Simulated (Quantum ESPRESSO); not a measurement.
Crystal: EuO.

```xyz
2
Lattice="0.0000 2.5720 2.5720 2.5720 0.0000 2.5720 2.5720 2.5720 0.0000" Properties=species:S:1:pos:R:3 pbc="T T T"
Eu    0.0000    0.0000    0.0000
O     2.5720    2.5720    2.5720
```

| Quantity | Value |
| --- | --- |
| Program | Quantum ESPRESSO 7.5 |
| Task | single point |
| Functional | PBE |
| Potentials or basis | SSSP 1.3 efficiency PBE |
| Cutoff | 748 eV |
| Density cutoff | 5987 eV |
| k mesh | 9 × 9 × 9 |
| Occupations | fermi-dirac, width 0.05 eV |
| Spin | collinear spin, ferromagnetic start |
| Starting moments | [7.0, 0.0] μB |

On this cell: pressure -4.4 GPa; largest force zero by symmetry; net moment 6.96 μB per cell; site moments Eu +6.58; O -0.08 μB; band gap on the k mesh none (metal or under the smearing width).

The same run follows on a disturbed copy (atoms moved at random, drawn with an rms of 0.05 Å):

```
CELL_PARAMETERS angstrom
0.00000 2.57195 2.57195
2.57195 0.00000 2.57195
2.57195 2.57195 0.00000
ATOMIC_POSITIONS crystal
Eu 0.00155 0.00861 0.00358
O 0.48260 0.48879 0.51450
```

Problem. What changes?

Solution. The energy (extrapolated to zero smearing) moves by +5.4 meV/atom; pressure -3.9 GPa; largest force 0.218 eV/Å; net moment 6.97 μB per cell; site moments Eu +6.54; O -0.08 μB; band gap on the k mesh none (metal or under the smearing width).

Forces on the atoms (eV/Å):
```
Eu  -0.045 -0.041 -0.209
O    0.045  0.041  0.209
```

Stress tensor (GPa, compression positive):
```
-4.19  0.00  0.01
 0.00 -4.20  0.01
 0.01  0.01 -3.36
```

Caveats: spin-orbit coupling is left out, which moves the levels of the heavy elements; a cell with one magnetic atom can't hold antiferromagnetic order, which such compounds often take; without U or exact exchange the f levels are misplaced, which can close gaps and shift moments and volumes.

Run times: of two timed runs behind this (PBE single point; inputs of 2 atoms), the shorter took 2.1 min of wall time and the longer 12 min, on one thread of Arm Neoverse V1. Launch command of the longer: `OMP_NUM_THREADS=1 pw.x -in pw.in > pw.out`. The hosts were shared with other jobs.
